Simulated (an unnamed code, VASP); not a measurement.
## Cross-check of B27P27O (start site: O_i (void)) between VASP and the unnamed code

Aim: how closely do two programs agree when they are given the same cell, functional and k mesh? The cell is taken from a series of runs on this material, whose earlier steps may have relaxed, scaled, displaced or heated it; both programs get it as it stands.

Program: the unnamed code. Level of theory: plane waves, with VASP 6.6.1 beside it; r2SCAN. Results are calculated unless marked as measured.

## 1. The structure

The cell holds 55 atoms: 27 B, 27 P and 1 O. Cell: a = 9.623 Å, b = 9.623 Å, c = 9.623 Å, α = 60.0°, β = 60.0°, γ = 60.0°. It derives from BP (BP (F-43m)). Nearest the centre at fractional (0.750, 0.083, 0.750): O55 at 1.68 Å, B21 at 1.96 Å, B3 at 1.96 Å, B24 at 2.05 Å, B19 at 2.10 Å, P45 at 2.23 Å, P54 at 2.29 Å, P53 at 2.29 Å.

Structure file:

```
B P O
1.0
     0.00000    6.80456    6.80456
     6.80456    0.00000    6.80456
     6.80456    6.80456    0.00000
B P O
27 27 1
Direct
  0.00371 0.99752 0.99967
  0.00295 0.99821 0.33157
  0.00003 0.99880 0.66781
  0.00667 0.33086 0.99510
  0.99978 0.33197 0.33223
  0.00260 0.33148 0.66467
  0.00400 0.66516 0.99865
  0.00321 0.66464 0.33177
  0.00386 0.66506 0.66479
  0.33726 0.99872 0.99930
  0.33395 0.99533 0.33803
  0.33607 0.99743 0.66741
  0.32315 0.33046 0.01904
  0.33391 0.33112 0.33473
  0.34089 0.33157 0.66187
  0.33618 0.66507 0.99966
  0.33685 0.66435 0.33154
  0.33788 0.66107 0.66772
  0.66936 0.98575 0.01746
  0.66976 0.99559 0.33443
  0.67032 0.00244 0.66167
  0.67039 0.33201 0.99850
  0.67168 0.33322 0.31430
  0.67926 0.34129 0.62385
  0.66951 0.66835 0.99477
  0.67070 0.66219 0.33108
  0.67020 0.66427 0.66429
  0.24345 0.24592 0.26029
  0.25271 0.24750 0.58391
  0.25654 0.24845 0.91531
  0.25223 0.58106 0.24921
  0.25406 0.58055 0.58160
  0.25390 0.57819 0.91887
  0.25282 0.91423 0.24923
  0.25051 0.91156 0.58775
  0.25306 0.91442 0.91704
  0.58428 0.24592 0.24536
  0.59100 0.25235 0.55397
  0.56545 0.22748 0.97304
  0.58638 0.58234 0.24373
  0.58759 0.58513 0.57567
  0.58646 0.58068 0.91410
  0.58464 0.90585 0.25912
  0.58617 0.91433 0.58363
  0.58701 0.91834 0.91493
  0.92067 0.24772 0.24408
  0.92277 0.24846 0.57710
  0.91908 0.24784 0.91438
  0.91949 0.58087 0.24857
  0.91983 0.58117 0.58185
  0.92038 0.58173 0.91430
  0.91968 0.91361 0.24921
  0.91934 0.91524 0.58161
  0.91711 0.91508 0.91873
  0.59175 0.26001 0.78788
```

## 2. VASP: single point, r2SCAN, pair 1

With cell and atoms fixed, the geometry can't cause a difference; cores, projectors, grids and the points listed under the comparison can.

Lines of VASP's logs that name or quote its potential files are left out.

Contents of INCAR:

```
SYSTEM = B27P27O
PREC = Accurate
ENCUT = 580
EDIFF = 1E-06
NELM = 120
ISMEAR = 0
SIGMA = 0.01
LREAL = Auto
ALGO = Normal
METAGGA = R2SCAN
LASPH = .TRUE.
NBANDS = 152
LORBIT = 11
LWAVE = .FALSE.
LCHARG = .FALSE.
ISIF = 2
ISYM = 0
GGA_COMPAT = .FALSE.
EFERMI = MIDGAP
LMIXTAU = .TRUE.
KPAR = 4
```

Contents of POSCAR:

```
B27P27O
1.0
    0.0000000000      6.8045562257      6.8045562257
    6.8045562257      0.0000000000      6.8045562257
    6.8045562257      6.8045562257      0.0000000000
B P O
27 27 1
Direct
    0.0037140114      0.9975191179      0.9996736389
    0.0029518321      0.9982106059      0.3315651205
    0.0000315289      0.9988043447      0.6678110046
    0.0066719529      0.3308553077      0.9951011373
    0.9997790962      0.3319742495      0.3322256436
    0.0025999549      0.3314793644      0.6646707223
    0.0040007322      0.6651634747      0.9986488559
    0.0032149160      0.6646418651      0.3317715508
    0.0038566879      0.6650616944      0.6647903538
    0.3372570160      0.9987195456      0.9992951942
    0.3339454507      0.9953282051      0.3380318548
    0.3360675947      0.9974296350      0.6674078485
    0.3231517501      0.3304565361      0.0190355519
    0.3339115651      0.3311229371      0.3347269118
    0.3408893109      0.3315690877      0.6618717427
    0.3361849710      0.6650678792      0.9996561371
    0.3368481974      0.6643531371      0.3315353595
    0.3378849754      0.6610735135      0.6677214976
    0.6693574029      0.9857508418      0.0174591682
    0.6697580837      0.9955870056      0.3344272304
    0.6703236957      0.0024388977      0.6616677831
    0.6703866841      0.3320115326      0.9984952784
    0.6716821619      0.3332167013      0.3142953811
    0.6792638727      0.3412868531      0.6238526407
    0.6695112784      0.6683494130      0.9947703514
    0.6706992005      0.6621926189      0.3310775840
    0.6702008577      0.6642663376      0.6642884558
    0.2434524721      0.2459201305      0.2602877073
    0.2527087111      0.2474970564      0.5839051687
    0.2565399362      0.2484456739      0.9153105697
    0.2522294315      0.5810595449      0.2492104927
    0.2540628519      0.5805494725      0.5816045823
    0.2538959260      0.5781906181      0.9188652134
    0.2528237491      0.9142287143      0.2492280123
    0.2505097598      0.9115569221      0.5877474785
    0.2530574203      0.9144247735      0.9170428027
    0.5842816435      0.2459161258      0.2453577058
    0.5910007279      0.2523477044      0.5539717873
    0.5654491995      0.2274770383      0.9730356820
    0.5863757417      0.5823435309      0.2437320961
    0.5875926057      0.5851253999      0.5756664482
    0.5864552569      0.5806783726      0.9141018622
    0.5846414430      0.9058544082      0.2591245726
    0.5861661990      0.9143291962      0.5836349157
    0.5870072246      0.9183373835      0.9149257210
    0.9206697657      0.2477208067      0.2440839051
    0.9227711457      0.2484598895      0.5771027910
    0.9190835593      0.2478363142      0.9143754363
    0.9194943004      0.5808749561      0.2485685399
    0.9198267983      0.5811741183      0.5818459727
    0.9203837277      0.5817302705      0.9142994079
    0.9196774878      0.9136060452      0.2492131528
    0.9193390294      0.9152404758      0.5816133332
    0.9171050694      0.9150807504      0.9187320400
    0.5917512149      0.2600100947      0.7878826783
```

Contents of KPOINTS:

```
Points of the shifted mesh
8
Reciprocal
 0.2500000000  0.2500000000  0.2500000000 1
 0.2500000000  0.2500000000  0.7500000000 1
 0.2500000000  0.7500000000  0.2500000000 1
 0.2500000000  0.7500000000  0.7500000000 1
 0.7500000000  0.2500000000  0.2500000000 1
 0.7500000000  0.2500000000  0.7500000000 1
 0.7500000000  0.7500000000  0.2500000000 1
 0.7500000000  0.7500000000  0.7500000000 1
```

PAW data sets: B, P and O (PBE family, release 64).

The run is started by

```bash
> mpirun -np 8 vasp_std
```

Numbers of over 12 decimals in the logs are rounded to 6 here.

Output:

```text
[banner, memory and clock lines left out]
running    8 mpi-ranks, on    1 nodes
[...]
|                                                                             |
|           W    W    AA    RRRRR   N    N  II  N    N   GGGG   !!!           |
|           W    W   A  A   R    R  NN   N  II  NN   N  G    G  !!!           |
|           W    W  A    A  R    R  N N  N  II  N N  N  G       !!!           |
|           W WW W  AAAAAA  RRRRR   N  N N  II  N  N N  G  GGG   !            |
|           WW  WW  A    A  R   R   N   NN  II  N   NN  G    G                |
|           W    W  A    A  R    R  N    N  II  N    N   GGGG   !!!           |
|                                                                             |
|     For optimal performance we recommend to set                             |
|       NCORE = 2 up to number-of-cores-per-socket                            |
|     NCORE specifies how many cores store one orbital (NPAR=cpu/NCORE).      |
|     This setting can greatly improve the performance of VASP for DFT.       |
[...]
|               ----> ADVICE to this user running VASP <----                  |
|                                                                             |
|     You enforced a specific xc type in the INCAR file but a different       |
|     [... a line on the potential file left out ...]
|     I HOPE YOU KNOW WHAT YOU ARE DOING!                                     |
|                                                                             |

 LDA part: xc-table for (None), standard interpolation
 POSCAR, INCAR and KPOINTS ok, starting setup
[...]
entering main loop
       N       E                     dE             d eps       ncg     rms          rms(c)
DAV:   1     0.687677947075E+03    0.68768E+03   -0.10918E+05  2432   0.148E+03
DAV:   2    -0.448248634392E+03   -0.11359E+04   -0.10672E+04  2944   0.247E+02
DAV:   3    -0.525936654877E+03   -0.77688E+02   -0.76616E+02  3024   0.600E+01
DAV:   4    -0.527546484450E+03   -0.16098E+01   -0.15987E+01  3008   0.925E+00
[...]
DAV:  20    -0.473292108208E+03    0.18998E-04   -0.41956E-05  3448   0.234E-02    0.109E-02
DAV:  21    -0.473292109397E+03   -0.11892E-05   -0.17296E-05  2576   0.110E-02    0.498E-03
DAV:  22    -0.473292109949E+03   -0.55198E-06   -0.15504E-06  1776   0.372E-03
   1 F= -.47329211E+03 E0= -.47329211E+03  d E =0.000000E+00
```

Parts of OUTCAR (step 2):

```text
  Total       10.4192514     10.3789877     10.0505181      7.3328425     -9.9308318    -10.0103829
  in kB       26.4921792     26.3898039     25.5546310     18.6446193    -25.2503145    -25.4525825
  external PRESSURE =      26.1455380 kB  Pullay stress =       0.0000000 kB

 POSITION                                       TOTAL-FORCE (eV/Angst)
 -----------------------------------------------------------------------------------
     13.59001      6.82761      6.81295         0.019173     -0.132247     -0.054348
      9.04853      2.27624      6.81247        -0.057694      0.031818     -0.040560
     11.34058      4.54437      6.79663        -0.071973     -0.058763     -0.078074
      9.02255      6.81662      2.29672         0.059288     -0.110847     -0.009330
      4.51959      9.06370      9.06199        -0.081568      0.109525     -0.082782
      6.77836      4.54048      2.27326        -0.018472     -0.076208     -0.014454
     11.32150      6.82259      4.55337        -0.091337     -0.092108     -0.177534
      6.78015      2.27943      4.54447        -0.010170     -0.002260     -0.159613
      9.04905      4.54985      4.55169        -0.046132     -0.045915     -0.039793
     13.59560      9.09464      9.09073         0.007523      0.000198     -0.015599
      9.07292      4.57251      9.04512        -0.058347     -0.061748     -0.124855
     11.32848      6.82821      9.07386        -0.058589     -0.058392     -0.057913
      2.37814      2.32843      4.44751        -0.043154      0.269828     -0.233013
      4.53081      4.54979      4.52526        -0.066263     -0.081305     -0.093983
[...]
-----------------------------------------------------------------------------------
    total drift:                                0.022402     -0.001969      0.003873

  FREE ENERGIE OF THE ION-ELECTRON SYSTEM (eV)
  ---------------------------------------------------
  free  energy   TOTEN  =      -473.2921099489 eV

  energy  without entropy=     -473.2921099489  energy(sigma->0) =     -473.29210995

[... 2 further parts left out ...]
```

The run ends at a pressure of 2.61 GPa, with forces up to 0.95 eV/Å.

## 3. The unnamed code: single point, r2SCAN, pair 1

The unnamed code runs on its PAW soft_1 files.

The same cell, functional and mesh now go to the unnamed code.

Contents of input.yaml:

```yaml
crystal:
  checkpoint: "../qm2.relax.run"
  host: checkpoint
basis:
  ecutwfc: 500
  xc_grid: 2
hamiltonian:
  xc: r2scan
  pseudopotentials: { kind: paw, paw: { folder: soft_1 } }
kpoints:
  mp_grid: { grid: [2, 2, 2], shift: [0.5, 0.5, 0.5] }
scf:
  occupations: { method: fixed }
  max_iter: 100
output:
  forces: true
  eigenvalues: true
  charged_corrections: { defect_position: [0.75, 0.083333, 0.75] }
checkpoint:
  read: "../qm2.relax.run"
  write: "../qm2.point_neutral.run"
  compress: false
  write_wavefunctions: false
  write_every: 100000
```

The run is started by

```bash
> dft run input.yaml --threads 4 --pin off --max-ram 7536MiB --backend cpu --events-out ev --progress --plain --runs-dir out
```

Output:

```text
checkpoint.read: the saved state was converged at a total charge of -2 e, and this run's is 0 e: a saved density that it takes is scaled to its electron count
crystal.checkpoint: the structure is that of <dir>, a `relax` run, at its step 27: its result, under r2scan at a charge of -2 e; 55 atoms read, 0 with a starting moment; this deck's charge is 0 e; crystal.structure_sha256 for this input is
Engine: dft, aarch64-unknown-linux-gnu
Pseudopotentials: kind: paw
Pseudopotential: B, paw, valence charge 3, recommended cutoff 500 eV (meta_gga), soft_1/B.paw
Pseudopotential: P, paw, valence charge 5, recommended cutoff 500 eV (meta_gga), soft_1/P.paw
Pseudopotential: O, paw, valence charge 6, recommended cutoff 500 eV (meta_gga), soft_1/O.paw
Functional definition: r2SCAN
  parameter k0 = 0.174
  parameter k1 = 0.065
  parameter a1 = 4.9479
  exchange = r2scan_x(k0 = k0, k1 = k1, a1 = a1)
  correlation = r2scan_c
Crystal: 55 atoms, lattice volume = 630.129 Å³
Basis set: ecut = 500 eV, 16049 PW (Γ), exchange–correlation on 144×144×144 points (8 copies of the dense FFT grid, shifted against one another)
Bands: 166, of which v1, the nominal top of the filled ones, is band 111 counted from 1 (110 counted from 0)
Symmetry: 1 space group operations
Space group: P1 (ITA 1), of the structure as read, at distance tolerance 8.6e-5 Å
k-points: 4 of 8 (time reversal used)
Non-local potential: B, projectors of the file, l = 0: 2, l = 1: 2, l = 2: 1
Non-local potential: P, projectors of the file, l = 0: 2, l = 1: 2, l = 2: 1
Non-local potential: O, projectors of the file, l = 0: 2, l = 1: 2, l = 2: 1
PAW form: soft (Blöchl's): semilocal exchange-correlation on the pseudo side does not see the compensation charge
PAW frozen core: B, regenerated for the run's functional (the file was generated under x = pbe(κ = 0.804, μ = 0.219515), c = pbe(β = 0.066725))
PAW frozen core: P, regenerated for the run's functional (the file was generated under x = pbe(κ = 0.804, μ = 0.219515), c = pbe(β = 0.066725))
PAW frozen core: O, regenerated for the run's functional (the file was generated under x = pbe(κ = 0.804, μ = 0.219515), c = pbe(β = 0.066725))
PAW one-centre angular grid: B, 302 points (default); XC on 223 of its mesh's 2233 points in the sphere
PAW one-centre angular grid: P, 302 points (default); XC on 160 Gauss nodes
PAW one-centre angular grid: O, 302 points (default); XC on 160 Gauss nodes
Initial density: read from a saved state, or passed on in memory by an earlier SCF of this step, an earlier step, the calling program or the single point that the run made first
Initial wavefunctions: those read from a saved state, or passed on in memory by an earlier step or the calling program
Functional: x = r2scan, c = r2scan; τ floored in thin density (d = 2e-4 eV/Å³)
iter 1 solved again at ethr=1.61e-4 eV; its pass at ethr=3.10e-3 eV (dr2=3.57e-1 eV) is discarded
SCF iter   1: F=—  HF=-25316.452274 eV  |F-HF|=—  |Δ(HF+E_count)|=         —  Δρ=6.01e-3  dr2=3.33e-1  dr2_τ=6.09e-3  ethr=1.61e-4  ⟨swp⟩=2.0  Hψ=1856  notcnv=0  defer=206
preconditioner: auto → Resta (q_TF=auto, 2.293 Å⁻¹)  ε∞=4.7  [insulator: Δε(μ)=1.833 eV  Ē_g=11.472 eV  n_scr=136 (ndim 8)  ℏωp=21.9 eV  f_vac=0.000  ε∞_Penn≈4.7]
SCF iter   2: F=—  HF=-25316.368786 eV  |F-HF|=—  |Δ(HF+E_count)|=   8.35e-2  Δρ=2.34e-3  dr2=4.83e-2  dr2_τ=3.28e-3  ethr=1.50e-4  ⟨swp⟩=3.0  Hψ=935  notcnv=0  defer=211
SCF iter   3: F=—  HF=-25316.364557 eV  |F-HF|=—  |Δ(HF+E_count)|=   4.23e-3  Δρ=1.02e-3  dr2=8.92e-3  dr2_τ=3.14e-4  ethr=2.18e-5  ⟨swp⟩=2.2  Hψ=1074  notcnv=0  defer=212
SCF iter   4: F=—  HF=-25316.364356 eV  |F-HF|=—  |Δ(HF+E_count)|=   2.01e-4  Δρ=1.98e-4  dr2=2.22e-4  dr2_τ=1.80e-5  ethr=4.02e-6  ⟨swp⟩=2.0  Hψ=927  notcnv=0  defer=212
SCF iter   5: F=—  HF=-25316.364467 eV  |F-HF|=—  |Δ(HF+E_count)|=   1.11e-4  Δρ=5.67e-5  dr2=1.37e-5  dr2_τ=1.05e-6  ethr=9.99e-8  ⟨swp⟩=2.5  Hψ=921  notcnv=0  defer=212
SCF iter   6: F=—  HF=-25316.364254 eV  |F-HF|=—  |Δ(HF+E_count)|=   2.13e-4  Δρ=9.48e-6  dr2=6.47e-7  dr2_τ=4.85e-8  ethr=6.16e-9  ⟨swp⟩=2.0  Hψ=1012  notcnv=0  defer=212
SCF iter   7: F=-25316.364254 eV  HF=-25316.364254 eV  |F-HF|=1.39e-9  |Δ(HF+E_count)|=   3.05e-8  Δρ=1.90e-6  dr2=2.68e-8  dr2_τ=1.94e-9  ethr=4.50e-11  ⟨swp⟩=19.0  Hψ=5419  notcnv=0
SCF 1 converged in 7 iterations: F = -25316.364254 eV  dr2 = 2.68e-8
  greatest PAW one-centre occupation: 0.880 electrons in one spin orbital (limit 2), on the O atom at site 54 (counted from 0), in its partial waves of l = 0
SCF converged after 7 iterations
Free energy (F): -25316.364254 eV
Harris-Foulkes:  -25316.364254 eV  (|F-HF|=1.39e-9)
Internal energy: -25316.364254 eV  (E = F + TS)
E sigma→0 (E₀):  -25316.364254 eV
Fermi energy:    9.049594 eV
--- Per-component energies (eV) ---
  E_band       = 517.987470
  E_kinetic    = 3452.892625
[...]
atom   9  B     -0.08369636     0.10318812    -0.08396588
  atom  10  P      0.02437944     0.00849735     0.05658440
  atom  11  B     -0.01645005    -0.07457166    -0.01261546
  atom  12  P      0.13135903     0.02236247     0.19953746
  atom  13  B     -0.09114023    -0.09316825    -0.17422205
  atom  14  P      0.06238093     0.06503823     0.05851224
  atom  15  B     -0.00876695    -0.00146671    -0.15787024
  atom  16  P      0.03453409     0.03227584     0.07227073
  atom  17  B     -0.04594137    -0.04672775    -0.03981044
  atom  18  P      0.01554005     0.01678537     0.15448785
  atom  19  B      0.00468664     0.00040555    -0.01835537
  atom  20  P      0.19602033     0.20004584     0.07328214
  atom  21  B     -0.05642230    -0.06192135    -0.12726750
  atom  22  P      0.12311978     0.12033630     0.00598263
  atom  23  B     -0.06049916    -0.05798033    -0.05944544
  atom  24  P     -0.48233064    -0.47180941     0.51709634
  atom  25  B     -0.04460887     0.26040598    -0.23390481
  atom  26  P      0.03326369     0.05818814     0.06487068
  atom  27  B     -0.06619715    -0.08413197    -0.09171761
  atom  28  P     -0.06203812     0.06591615     0.02785248
  atom  29  B     -0.00404708    -0.06815020    -0.01732285
  atom  30  P      0.20346989    -0.13795367     0.07450209
  atom  31  B     -0.12372400     0.01514337    -0.05592204
  atom  32  P     -0.05648221     0.15266632    -0.06547708
[...]
atom  48  P      0.02706864     0.02744313     0.03845432
  atom  49  B     -0.11856429     0.05800245    -0.00977244
  atom  50  P      0.11102911     0.00228574     0.07796355
  atom  51  B      0.10524325    -0.09148206    -0.08223856
  atom  52  P      0.01109341     0.02418541     0.05709253
  atom  53  B     -0.07351998    -0.01465212    -0.01493764
  atom  54  P      0.02097094     0.13690258     0.19953528
  atom  55  O      0.07746945     0.05795761    -0.06222833
  max |Σ_I F_I| component: 4.44e-3 eV/Å
--- Band table (eV) ---
  k-point 0: bands = [... 107 lower, 8.1603, 8.4047, 8.9697, 9.0496, 10.9897, 11.2015, 11.2059, 11.3807, ... 51 higher]
  k-point 1: bands = [... 107 lower, 8.0402, 8.5056, 8.6249, 8.9838, 10.8563, 11.6016, 11.9560, 12.0640, ... 51 higher]
  k-point 2: bands = [... 107 lower, 8.1008, 8.3110, 8.5945, 8.7072, 11.1456, 11.6640, 11.9471, 12.0474, ... 51 higher]
  k-point 3: bands = [... 107 lower, 8.1085, 8.2869, 8.5904, 8.7098, 11.1443, 11.6660, 11.9465, 12.0473, ... 51 higher]
```

It took 43 s on 4 threads of Arm Neoverse V1, shared host; peak memory 2.7 GiB.

Reading the cycles: dr2 is the Hartree energy of the density residual (eV), the measure of convergence; HF is the Harris–Foulkes estimate of the energy, which meets the free energy F at convergence.

## 4. Differences

Known differences besides the potentials themselves: VASP keeps PBE cores, the unnamed code makes them for the functional; fixed occupations in the unnamed code, narrow Gaussian smearing in VASP; the cutoff is 500 eV in the unnamed code and 580 eV in VASP (PREC = Accurate, projectors in real space). Total energies have different zeros and are not compared.

The two programs side by side:

| quantity | unnamed code | VASP | difference |
| --- | --- | --- | --- |
| gap on the k mesh (eV) | 1.807 | 1.836 | -0.029 |

Forces on 8 of the 55 atoms, those with the largest forces and the largest differences (eV/Å; atoms numbered as in POSCAR):

| atom | unnamed code x, y, z | VASP x, y, z |
| --- | --- | --- |
| B13 | -0.045, 0.260, -0.234 | -0.043, 0.270, -0.233 |
| B19 | 0.253, -0.032, -0.233 | 0.262, -0.029, -0.231 |
| B24 | 0.001, 0.003, 0.069 | -0.076, -0.071, 0.185 |
| P37 | 0.196, 0.200, 0.073 | 0.197, 0.202, 0.084 |
| P39 | -0.482, -0.472, 0.517 | -0.566, -0.562, 0.525 |
| P42 | 0.203, -0.138, 0.075 | 0.203, -0.139, 0.073 |
| P48 | -0.132, 0.202, 0.074 | -0.129, 0.199, 0.072 |
| O55 | 0.077, 0.058, -0.062 | 0.215, 0.198, -0.190 |

The forces differ by 24 meV/Å r.m.s., which is 20.2 % of the r.m.s. force of 0.120 eV/Å (both taken over all components). A gap on the mesh is an upper bound, since the band edges may lie between its points.

(Part 1 of 2 ends here.)

[Lines on the potential files, build, host, timing and source positions are cut from VASP's logs without a mark.]

[Logs are printed without paths, hosts, clocks, repeated set-up lines and the standing remarks that a program may print on its own settings, such as how far it seeks lower states.]

[Hosts, paths, dates, database ids (printed as entryN), source tags and the programs' standing remarks are cut or masked in the printed files.]

[VASP runs that did not converge can be left out without a line of their own.]
